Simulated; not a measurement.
# Thorium, fcc under PBE: testing the plane-wave cutoff

A convergence test of the plane-wave cutoff. The geometry was relaxed under PBE beforehand and stays fixed; 9 values are run, from 150 to 800 eV. Wanted are the values from which on the energy stays within 10 and 1 meV/atom, and the pressure within 0.5 GPa, of the last run. Within the series other settings stay, but some runs also write fields, which adds to their time. Spin polarisation is left out.

Program: an electronic-structure code. Level of theory: DFT PBE, plane waves with PAW, scalar-relativistic. These are calculated values, not measurements.

### Step 1. The system as given

Symmetry: Fm-3m, No. 225, cubic system. The conventional cell has a = 5.084 Å, b = 5.084 Å, c = 5.084 Å, α = 90.00°, β = 90.00°, γ = 90.00°. Around Th (site symmetry m-3m) lie 12 Th at 3.60 Å.

Structure file:

```xyz
1
Lattice="0.0000 2.5422 2.5422 2.5422 0.0000 2.5422 2.5422 2.5422 0.0000" Properties=species:S:1:pos:R:3 pbc="T T T"
Th    0.0000    0.0000    0.0000
```

### Step 2. The usual settings first

Input file input.yaml:

```yaml
crystal:
  lattice:
    - [0.0, 2.5422164298, 2.5422164298]
    - [2.5422164298, 0.0, 2.5422164298]
    - [2.5422164298, 2.5422164298, 0.0]
  atoms:
    - { symbol: Th, position: [0.0, 0.0, 0.0] }
hamiltonian:
  xc: pbe
  pseudopotentials:
    kind: paw
    paw:
      Th: "pseudopotentials/Th.paw"
basis:
  ecutwfc: 420
  fft_grid_basis: typed
kpoints:
  mp_grid: { grid: [18, 18, 18], shift: [0, 0, 0] }
magnetization:
  spin_polarized: false
scf:
  occupations: { method: fermi_dirac, width: 0.1 }
  lower_state_search: "off"
output:
  stress: true
```

Started as:

```bash
$ dft run input.yaml --threads 1 --pin off --max-ram 3584MiB --backend cpu --events-out ev --progress --plain --runs-dir out
```

Output, shortened:

```text
[...]
Pseudopotentials: kind: paw
Pseudopotential: Th, paw, valence charge 12, recommended cutoff 420 eV (normal), <dir>
Functional definition: PBE
[...]
Crystal: 1 atoms, lattice volume = 32.860 Å³
Basis set: ecut = 420 eV, 645 PW (Γ)
Bands: 10, of which v1, the nominal top of the filled ones, is band 6 counted from 1 (5 counted from 0)
Symmetry: 48 space group operations
Space group: Fm-3m (ITA 225), of the structure as read, at distance tolerance 3.2e-5 Å
k-points: 195 of 5832
[...]
SCF iter   1: F=—  HF=-13233.686834 eV  |F-HF|=—  |Δ(HF+E_count)|=         —  Δρ=4.99e-3  dr2=3.31e-3  ethr=1.77e-3  ⟨swp⟩=4.1  Hψ=9751  notcnv=0
[...]
SCF iter   6: F=-13233.688365 eV  HF=-13233.688365 eV  |F-HF|=1.00e-9  |Δ(HF+E_count)|=   1.28e-8  Δρ=2.27e-6  dr2=1.88e-9  ethr=3.68e-10  ⟨swp⟩=2.3  Hψ=7332  notcnv=0
[...]
SCF converged after 6 iterations
Free energy (F): -13233.688365 eV
[...]
E sigma→0 (E₀):  -13233.665043 eV
Entropy (-TS):   -0.046644 eV (-46.644 meV/atom)
Fermi energy:    15.321780 eV
[...]
--- Stress (GPa, compression-positive) ---
       -1.101595       0.000000       0.000000
        0.000000      -1.101595       0.000000
       -0.000000      -0.000000      -1.101595
  P = ⅓ Tr σ = -1.1016 GPa (-11.016 kbar)
```

It took 3.9 s on 1 thread of Intel Xeon Platinum 8259CL at 2.50GHz (Skylake/Cascade Lake), shared host; peak memory 0.55 GiB.

### Step 3. Cutoff 150 eV

The run at 150 eV.

input.yaml: that of step 2 with these lines changed.

```diff
@@ -14,6 +14,6 @@
 basis:
-  ecutwfc: 420
+  ecutwfc: 150
   fft_grid_basis: typed
 kpoints:
-  mp_grid: { grid: [18, 18, 18], shift: [0, 0, 0] }
+  mp_grid: { grid: [11, 11, 11], shift: [0, 0, 0] }
 magnetization:
```

Started as:

```bash
$ dft run input.yaml --threads 1 --pin off --max-ram 3584MiB --backend cpu --events-out ev --progress --plain --runs-dir out
```

Output, shortened:

```text
Warning: basis.ecutwfc = 150 eV is below the records' recommended 420 eV, and the density's cutoff is lower with it unless basis.ecutrho_ratio is high enough to keep the records' density cutoff: compare with a run at a higher cutoff
Warning: basis.ecutrho_ratio 4 (ecutrho = 600 eV, dense FFT grid 15×15×15): the grid does not resolve the core-correction charge of Th (measure 0.17 e/Å^2.5); warned from 0.08. The energy and each atom's force then go with where the atoms sit on the grid: on a 12-atom cubic HfO2 cell [...]
[... 3 set-up lines as earlier in the session ...]
[...]
Crystal: 1 atoms, lattice volume = 32.860 Å³
Basis set: ecut = 150 eV, 137 PW (Γ)
Bands: 10, of which v1, the nominal top of the filled ones, is band 6 counted from 1 (5 counted from 0)
[... 2 set-up lines as earlier in the session ...]
k-points: 56 of 1331
[...]
SCF iter   1: F=—  HF=-13228.448898 eV  |F-HF|=—  |Δ(HF+E_count)|=         —  Δρ=3.38e-2  dr2=2.39e-1  ethr=1.77e-3  ⟨swp⟩=4.1  Hψ=2977  notcnv=0
[...]
SCF iter   6: F=-13228.328907 eV  HF=-13228.328907 eV  |F-HF|=6.91e-11  |Δ(HF+E_count)|=   8.90e-9  Δρ=7.88e-7  dr2=1.08e-10  ethr=6.00e-11  ⟨swp⟩=1.5  Hψ=1588  notcnv=0
[...]
SCF converged after 6 iterations
Free energy (F): -13228.328907 eV
[...]
E sigma→0 (E₀):  -13228.308043 eV
Entropy (-TS):   -0.041729 eV (-41.729 meV/atom)
Fermi energy:    15.887038 eV
[...]
--- Stress (GPa, compression-positive) ---
        5.686710       0.000000       0.000000
        0.000000       5.686710      -0.000000
        0.000000       0.000000       5.686710
  P = ⅓ Tr σ = 5.6867 GPa (56.867 kbar)
```

It took 1.1 s on 1 thread of Intel Xeon Platinum 8259CL at 2.50GHz (Skylake/Cascade Lake), shared host; peak memory 0.44 GiB.

### Step 4. Cutoff 200 eV

The run at 200 eV.

input.yaml: that of step 3 with these lines changed.

```diff
@@ -14,3 +14,3 @@
 basis:
-  ecutwfc: 150
+  ecutwfc: 200
   fft_grid_basis: typed
@@ -25 +25,5 @@
   stress: true
+  write_density: true
+  write_potential: true
+  elf: true
+  volumetric_format: npy
```

Started as:

```bash
$ dft run input.yaml --threads 1 --pin off --max-ram 3584MiB --backend cpu --events-out ev --progress --plain --runs-dir out
```

Output, shortened:

```text
Warning: basis.ecutwfc = 200 eV is below the records' recommended 420 eV, and the density's cutoff is lower with it unless basis.ecutrho_ratio is high enough to keep the records' density cutoff: compare with a run at a higher cutoff
[...]
[... 3 set-up lines as earlier in the session ...]
[...]
Crystal: 1 atoms, lattice volume = 32.860 Å³
Basis set: ecut = 200 eV, 181 PW (Γ)
Bands: 10, of which v1, the nominal top of the filled ones, is band 6 counted from 1 (5 counted from 0)
[... 2 set-up lines as earlier in the session ...]
k-points: 56 of 1331
[...]
SCF iter   1: F=—  HF=-13231.786483 eV  |F-HF|=—  |Δ(HF+E_count)|=         —  Δρ=1.99e-2  dr2=8.26e-2  ethr=1.77e-3  ⟨swp⟩=4.1  Hψ=2885  notcnv=0
[...]
SCF iter   6: F=-13231.756532 eV  HF=-13231.756532 eV  |F-HF|=9.09e-12  |Δ(HF+E_count)|=  5.58e-10  Δρ=2.23e-7  dr2=1.74e-11  ethr=1.07e-11  ⟨swp⟩=3.8  Hψ=2541  notcnv=0
the search or the solves at the SCF's close seem to have found levels that the self-consistency loop had missed (the run counts 1). By its estimate they hold under 1e-12 electrons; where the run keeps them, the occupations were computed again with them
[...]
SCF converged after 6 iterations
Free energy (F): -13231.756532 eV
[...]
E sigma→0 (E₀):  -13231.734594 eV
Entropy (-TS):   -0.043875 eV (-43.875 meV/atom)
Fermi energy:    15.590674 eV
[...]
--- Stress (GPa, compression-positive) ---
        1.673104      -0.000000      -0.000000
       -0.000000       1.673104       0.000000
       -0.000000       0.000000       1.673104
  P = ⅓ Tr σ = 1.6731 GPa (16.731 kbar)
--- Band table (eV; the first three rows and the last of 56) ---
  k-point 0: bands = ["-24.2034", "-1.1903", "-1.1903", "-1.1903", "10.7315", "16.6570", "16.6570", "16.6570", "17.7714", "19.6014"]
[...]
```

Wall time 1.1 s (1 thread of Intel Xeon Platinum 8259CL at 2.50GHz (Skylake/Cascade Lake), shared host); peak memory 0.45 GiB.

### Step 5. Cutoff 250 eV

The run at 250 eV.

input.yaml: that of step 4 with these lines changed.

```diff
@@ -14,3 +14,3 @@
 basis:
-  ecutwfc: 200
+  ecutwfc: 250
   fft_grid_basis: typed
@@ -25,5 +25 @@
   stress: true
-  write_density: true
-  write_potential: true
-  elf: true
-  volumetric_format: npy
```

Started as:

```bash
$ dft run input.yaml --threads 1 --pin off --max-ram 3584MiB --backend cpu --events-out ev --progress --plain --runs-dir out
```

Output, shortened:

```text
Warning: basis.ecutwfc = 250 eV is below the records' recommended 420 eV, and the density's cutoff is lower with it unless basis.ecutrho_ratio is high enough to keep the records' density cutoff: compare with a run at a higher cutoff
[...]
[... 3 set-up lines as earlier in the session ...]
[...]
Crystal: 1 atoms, lattice volume = 32.860 Å³
Basis set: ecut = 250 eV, 283 PW (Γ)
Bands: 10, of which v1, the nominal top of the filled ones, is band 6 counted from 1 (5 counted from 0)
[... 2 set-up lines as earlier in the session ...]
k-points: 56 of 1331
[...]
SCF iter   1: F=—  HF=-13233.222076 eV  |F-HF|=—  |Δ(HF+E_count)|=         —  Δρ=8.84e-3  dr2=7.16e-3  ethr=1.77e-3  ⟨swp⟩=3.6  Hψ=2675  notcnv=0
[...]
SCF iter   6: F=-13233.225883 eV  HF=-13233.225883 eV  |F-HF|=8.91e-11  |Δ(HF+E_count)|=   4.51e-9  Δρ=1.05e-6  dr2=3.64e-10  ethr=1.72e-10  ⟨swp⟩=1.9  Hψ=1880  notcnv=0
[...]
SCF converged after 6 iterations
Free energy (F): -13233.225883 eV
[...]
E sigma→0 (E₀):  -13233.201874 eV
Entropy (-TS):   -0.048017 eV (-48.017 meV/atom)
Fermi energy:    15.405747 eV
[...]
--- Stress (GPa, compression-positive) ---
       -1.044561       0.000000       0.000000
        0.000000      -1.044561      -0.000000
        0.000000      -0.000000      -1.044561
  P = ⅓ Tr σ = -1.0446 GPa (-10.446 kbar)
```

Run time: 1.5 s. Hardware: 1 thread of Intel Xeon Platinum 8259CL at 2.50GHz (Skylake/Cascade Lake), shared host; peak memory 0.46 GiB.

### Step 6. Cutoff 300 eV

The run at 300 eV.

input.yaml: that of step 5 with these lines changed.

```diff
@@ -14,3 +14,3 @@
 basis:
-  ecutwfc: 250
+  ecutwfc: 300
   fft_grid_basis: typed
@@ -25 +25,5 @@
   stress: true
+  write_density: true
+  write_potential: true
+  elf: true
+  volumetric_format: npy
```

Started as:

```bash
$ dft run input.yaml --threads 1 --pin off --max-ram 3584MiB --backend cpu --events-out ev --progress --plain --runs-dir out
```

Output, shortened:

```text
Warning: basis.ecutwfc = 300 eV is below the records' recommended 420 eV, and the density's cutoff is lower with it unless basis.ecutrho_ratio is high enough to keep the records' density cutoff: compare with a run at a higher cutoff
[...]
[... 3 set-up lines as earlier in the session ...]
[...]
Crystal: 1 atoms, lattice volume = 32.860 Å³
Basis set: ecut = 300 eV, 387 PW (Γ)
Bands: 10, of which v1, the nominal top of the filled ones, is band 6 counted from 1 (5 counted from 0)
[... 2 set-up lines as earlier in the session ...]
k-points: 56 of 1331
[...]
SCF iter   1: F=—  HF=-13233.611116 eV  |F-HF|=—  |Δ(HF+E_count)|=         —  Δρ=5.51e-3  dr2=3.24e-3  ethr=1.77e-3  ⟨swp⟩=4.0  Hψ=2778  notcnv=0
[...]
SCF iter   6: F=-13233.613522 eV  HF=-13233.613522 eV  |F-HF|=7.28e-11  |Δ(HF+E_count)|=   9.92e-9  Δρ=1.02e-6  dr2=9.55e-11  ethr=2.85e-10  ⟨swp⟩=5.2  Hψ=3162  notcnv=0
[...]
SCF converged after 6 iterations
Free energy (F): -13233.613522 eV
[...]
E sigma→0 (E₀):  -13233.588768 eV
Entropy (-TS):   -0.049509 eV (-49.509 meV/atom)
Fermi energy:    15.360927 eV
[...]
--- Stress (GPa, compression-positive) ---
       -1.123771       0.000000      -0.000000
        0.000000      -1.123771      -0.000000
       -0.000000      -0.000000      -1.123771
  P = ⅓ Tr σ = -1.1238 GPa (-11.238 kbar)
--- Band table (eV; the first three rows and the last of 56) ---
  k-point 0: bands = ["-24.1995", "-1.0230", "-1.0230", "-1.0230", "10.5804", "15.8795", "16.5929", "16.5929", "16.5929", "17.0786"]
[...]
```

Wall time 2.1 s (1 thread of Intel Xeon Platinum 8259CL at 2.50GHz (Skylake/Cascade Lake), shared host); peak memory 0.48 GiB.

### Step 7. Cutoff 350 eV

The run at 350 eV.

input.yaml: that of step 6 with these lines changed.

```diff
@@ -14,3 +14,3 @@
 basis:
-  ecutwfc: 300
+  ecutwfc: 350
   fft_grid_basis: typed
@@ -25,5 +25 @@
   stress: true
-  write_density: true
-  write_potential: true
-  elf: true
-  volumetric_format: npy
```

Started as:

```bash
$ dft run input.yaml --threads 1 --pin off --max-ram 3584MiB --backend cpu --events-out ev --progress --plain --runs-dir out
```

Output, shortened:

```text
Warning: basis.ecutwfc = 350 eV is below the records' recommended 420 eV, and the density's cutoff is lower with it unless basis.ecutrho_ratio is high enough to keep the records' density cutoff: compare with a run at a higher cutoff
[...]
[... 3 set-up lines as earlier in the session ...]
[...]
Crystal: 1 atoms, lattice volume = 32.860 Å³
Basis set: ecut = 350 eV, 531 PW (Γ)
Bands: 10, of which v1, the nominal top of the filled ones, is band 6 counted from 1 (5 counted from 0)
[... 2 set-up lines as earlier in the session ...]
k-points: 56 of 1331
[...]
SCF iter   1: F=—  HF=-13233.678533 eV  |F-HF|=—  |Δ(HF+E_count)|=         —  Δρ=4.95e-3  dr2=3.23e-3  ethr=1.77e-3  ⟨swp⟩=4.1  Hψ=2807  notcnv=0
[...]
SCF iter   6: F=-13233.680130 eV  HF=-13233.680130 eV  |F-HF|=5.64e-11  |Δ(HF+E_count)|=   2.12e-9  Δρ=1.75e-6  dr2=4.45e-10  ethr=2.20e-10  ⟨swp⟩=2.0  Hψ=1972  notcnv=0
[...]
SCF converged after 6 iterations
Free energy (F): -13233.680130 eV
[...]
E sigma→0 (E₀):  -13233.655324 eV
Entropy (-TS):   -0.049612 eV (-49.612 meV/atom)
Fermi energy:    15.357522 eV
[...]
--- Stress (GPa, compression-positive) ---
       -1.178575       0.000000      -0.000000
        0.000000      -1.178575      -0.000000
        0.000000       0.000000      -1.178575
  P = ⅓ Tr σ = -1.1786 GPa (-11.786 kbar)
```

It took 1.2 s on 1 thread of Intel Xeon Platinum 8259CL at 2.50GHz (Skylake/Cascade Lake), shared host; peak memory 0.48 GiB.

### Step 8. Cutoff 420 eV

The run at 420 eV.

input.yaml: that of step 7 with these lines changed.

```diff
@@ -14,3 +14,3 @@
 basis:
-  ecutwfc: 350
+  ecutwfc: 420
   fft_grid_basis: typed
```

Started as:

```bash
$ dft run input.yaml --threads 1 --pin off --max-ram 3584MiB --backend cpu --events-out ev --progress --plain --runs-dir out
```

Output, shortened:

```text
[...]
[... 3 set-up lines as earlier in the session ...]
[...]
Crystal: 1 atoms, lattice volume = 32.860 Å³
Basis set: ecut = 420 eV, 645 PW (Γ)
Bands: 10, of which v1, the nominal top of the filled ones, is band 6 counted from 1 (5 counted from 0)
[... 2 set-up lines as earlier in the session ...]
k-points: 56 of 1331
[...]
SCF iter   1: F=—  HF=-13233.684842 eV  |F-HF|=—  |Δ(HF+E_count)|=         —  Δρ=4.92e-3  dr2=3.24e-3  ethr=1.77e-3  ⟨swp⟩=4.2  Hψ=2813  notcnv=0
[...]
SCF iter   6: F=-13233.686312 eV  HF=-13233.686312 eV  |F-HF|=1.04e-9  |Δ(HF+E_count)|=   1.33e-8  Δρ=2.04e-6  dr2=1.71e-9  ethr=3.32e-10  ⟨swp⟩=1.8  Hψ=1856  notcnv=0
[...]
SCF converged after 6 iterations
Free energy (F): -13233.686312 eV
[...]
E sigma→0 (E₀):  -13233.661514 eV
Entropy (-TS):   -0.049597 eV (-49.597 meV/atom)
Fermi energy:    15.357394 eV
[...]
--- Stress (GPa, compression-positive) ---
       -1.178874       0.000000      -0.000000
        0.000000      -1.178874      -0.000000
        0.000000       0.000000      -1.178874
  P = ⅓ Tr σ = -1.1789 GPa (-11.789 kbar)
```

It took 1.4 s on 1 thread of Intel Xeon Platinum 8259CL at 2.50GHz (Skylake/Cascade Lake), shared host; peak memory 0.48 GiB.

### Step 9. Cutoff 500 eV

The run at 500 eV.

input.yaml: that of step 8 with these lines changed.

```diff
@@ -14,3 +14,3 @@
 basis:
-  ecutwfc: 420
+  ecutwfc: 500
   fft_grid_basis: typed
@@ -25 +25,5 @@
   stress: true
+  write_density: true
+  write_potential: true
+  elf: true
+  volumetric_format: npy
```

Started as:

```bash
$ dft run input.yaml --threads 1 --pin off --max-ram 3584MiB --backend cpu --events-out ev --progress --plain --runs-dir out
```

Output, shortened:

```text
[...]
[... 3 set-up lines as earlier in the session ...]
[...]
Crystal: 1 atoms, lattice volume = 32.860 Å³
Basis set: ecut = 500 eV, 869 PW (Γ)
Bands: 10, of which v1, the nominal top of the filled ones, is band 6 counted from 1 (5 counted from 0)
[... 2 set-up lines as earlier in the session ...]
k-points: 56 of 1331
[...]
SCF iter   1: F=—  HF=-13233.685471 eV  |F-HF|=—  |Δ(HF+E_count)|=         —  Δρ=4.91e-3  dr2=3.23e-3  ethr=1.77e-3  ⟨swp⟩=4.2  Hψ=2865  notcnv=0
[...]
SCF iter   6: F=-13233.687080 eV  HF=-13233.687080 eV  |F-HF|=4.31e-10  |Δ(HF+E_count)|=   1.21e-8  Δρ=1.70e-6  dr2=9.28e-10  ethr=3.12e-10  ⟨swp⟩=6.2  Hψ=3553  notcnv=0
the search or the solves at the SCF's close seem to have found levels that the self-consistency loop had missed (the run counts 1). By its estimate they hold 5.75e-11 electrons. The energies and the density leave them out; if the run goes on with those levels, later outputs use [...]
SCF converged after 6 iterations
Free energy (F): -13233.687080 eV
[...]
E sigma→0 (E₀):  -13233.662280 eV
Entropy (-TS):   -0.049600 eV (-49.600 meV/atom)
Fermi energy:    15.357047 eV
[...]
--- Stress (GPa, compression-positive) ---
       -1.185239       0.000000       0.000000
       -0.000000      -1.185239       0.000000
        0.000000       0.000000      -1.185239
  P = ⅓ Tr σ = -1.1852 GPa (-11.852 kbar)
--- Band table (eV; the first three rows and the last of 56) ---
  k-point 0: bands = ["-24.1869", "-1.0205", "-1.0205", "-1.0205", "10.5786", "15.8765", "16.5835", "16.5835", "16.5835", "17.0705"]
[...]
```

Wall time 3.1 s (1 thread of Intel Xeon Platinum 8259CL at 2.50GHz (Skylake/Cascade Lake), shared host); peak memory 0.51 GiB.

### Step 10. Cutoff 600 eV

The run at 600 eV.

input.yaml: that of step 9 with these lines changed.

```diff
@@ -14,3 +14,3 @@
 basis:
-  ecutwfc: 500
+  ecutwfc: 600
   fft_grid_basis: typed
@@ -25,5 +25 @@
   stress: true
-  write_density: true
-  write_potential: true
-  elf: true
-  volumetric_format: npy
```

Started as:

```bash
$ dft run input.yaml --threads 1 --pin off --max-ram 3584MiB --backend cpu --events-out ev --progress --plain --runs-dir out
```

Output, shortened:

```text
[...]
[... 3 set-up lines as earlier in the session ...]
[...]
Crystal: 1 atoms, lattice volume = 32.860 Å³
Basis set: ecut = 600 eV, 1067 PW (Γ)
Bands: 10, of which v1, the nominal top of the filled ones, is band 6 counted from 1 (5 counted from 0)
[... 2 set-up lines as earlier in the session ...]
k-points: 56 of 1331
[...]
SCF iter   1: F=—  HF=-13233.685637 eV  |F-HF|=—  |Δ(HF+E_count)|=         —  Δρ=4.91e-3  dr2=3.22e-3  ethr=1.77e-3  ⟨swp⟩=4.3  Hψ=2881  notcnv=0
[...]
SCF iter   6: F=-13233.687367 eV  HF=-13233.687367 eV  |F-HF|=1.76e-10  |Δ(HF+E_count)|=  8.28e-10  Δρ=1.77e-6  dr2=2.99e-10  ethr=1.85e-10  ⟨swp⟩=2.6  Hψ=2008  notcnv=0
[...]
SCF converged after 6 iterations
Free energy (F): -13233.687367 eV
[...]
E sigma→0 (E₀):  -13233.662566 eV
Entropy (-TS):   -0.049601 eV (-49.601 meV/atom)
Fermi energy:    15.356965 eV
[...]
--- Stress (GPa, compression-positive) ---
       -1.185605       0.000000       0.000000
        0.000000      -1.185605      -0.000000
        0.000000      -0.000000      -1.185605
  P = ⅓ Tr σ = -1.1856 GPa (-11.856 kbar)
```

It took 3 s on 1 thread of Intel Xeon Platinum 8259CL at 2.50GHz (Skylake/Cascade Lake), shared host; peak memory 0.52 GiB.

### Step 11. Cutoff 800 eV

The run at 800 eV.

input.yaml: that of step 10 with these lines changed.

```diff
@@ -14,3 +14,3 @@
 basis:
-  ecutwfc: 600
+  ecutwfc: 800
   fft_grid_basis: typed
@@ -25 +25,5 @@
   stress: true
+  write_density: true
+  write_potential: true
+  elf: true
+  volumetric_format: npy
```

Started as:

```bash
$ dft run input.yaml --threads 1 --pin off --max-ram 3584MiB --backend cpu --events-out ev --progress --plain --runs-dir out
```

Output, shortened:

```text
[...]
[... 3 set-up lines as earlier in the session ...]
[...]
Crystal: 1 atoms, lattice volume = 32.860 Å³
Basis set: ecut = 800 eV, 1687 PW (Γ)
Bands: 10, of which v1, the nominal top of the filled ones, is band 6 counted from 1 (5 counted from 0)
[... 2 set-up lines as earlier in the session ...]
k-points: 56 of 1331
[...]
SCF iter   1: F=—  HF=-13233.685697 eV  |F-HF|=—  |Δ(HF+E_count)|=         —  Δρ=4.92e-3  dr2=3.23e-3  ethr=1.77e-3  ⟨swp⟩=4.3  Hψ=2895  notcnv=0
[...]
SCF iter   6: F=-13233.687424 eV  HF=-13233.687424 eV  |F-HF|=1.93e-10  |Δ(HF+E_count)|=   6.49e-9  Δρ=1.93e-6  dr2=4.66e-10  ethr=2.74e-10  ⟨swp⟩=6.1  Hψ=3499  notcnv=0
the search or the solves at the SCF's close seem to have found levels that the self-consistency loop had missed (the run counts 1). By its estimate they hold 5.76e-11 electrons. The energies and the density leave them out; if the run goes on with those levels, later outputs use [...]
SCF converged after 6 iterations
Free energy (F): -13233.687424 eV
[...]
E sigma→0 (E₀):  -13233.662623 eV
Entropy (-TS):   -0.049601 eV (-49.601 meV/atom)
Fermi energy:    15.356954 eV
[...]
--- Stress (GPa, compression-positive) ---
       -1.185682       0.000000      -0.000000
        0.000000      -1.185682      -0.000000
       -0.000000      -0.000000      -1.185682
  P = ⅓ Tr σ = -1.1857 GPa (-11.857 kbar)
--- Band table (eV; the first three rows and the last of 56) ---
  k-point 0: bands = ["-24.1870", "-1.0206", "-1.0206", "-1.0206", "10.5786", "15.8763", "16.5834", "16.5834", "16.5834", "17.0702"]
[...]
```

It took 6.4 s on 1 thread of Intel Xeon Platinum 8259CL at 2.50GHz (Skylake/Cascade Lake), shared host; peak memory 0.56 GiB.

### Step 12. All values side by side

Energies count from the run at 800 eV.

```csv
cutoff (eV),plane waves at Γ,E(σ → 0) (meV/atom),P (GPa),SCF cycles,CPU time
150,137,5354.58,5.69,6,1.1 s
200,181,1928.03,1.67,6,1.1 s
250,283,460.75,-1.04,6,1.5 s
300,387,73.86,-1.12,6,2.1 s
350,531,7.30,-1.18,6,1.2 s
420,645,1.11,-1.18,6,1.4 s
500,869,0.34,-1.19,6,3.1 s
600,1067,0.06,-1.19,6,3 s
800,1687,0.00,-1.19,6,6.4 s
```

### Step 13. What came out

| quantity | value |
| --- | --- |
| E(σ → 0) stays within 10 meV/atom of 800 eV | from 350 eV on |
| E(σ → 0) stays within 1 meV/atom | from 500 eV on |
| pressure stays within 0.5 GPa | from 250 eV on |
| pressure at 800 eV | -1.19 GPa |
| CPU time, dearest over cheapest | 5.7 |
| run at the usual settings (mesh 18×18×18 against the series' 11×11×11, 420 eV) | -2.4 meV/atom from 800 eV, -1.10 GPa |

In words: The far end, 150 eV, lies +5355 meV/atom and +6.9 GPa from the yardstick. Each step up in cutoff lowers the energy. Total energies within 1 meV/atom need 500 eV; differences between like structures often settle sooner.
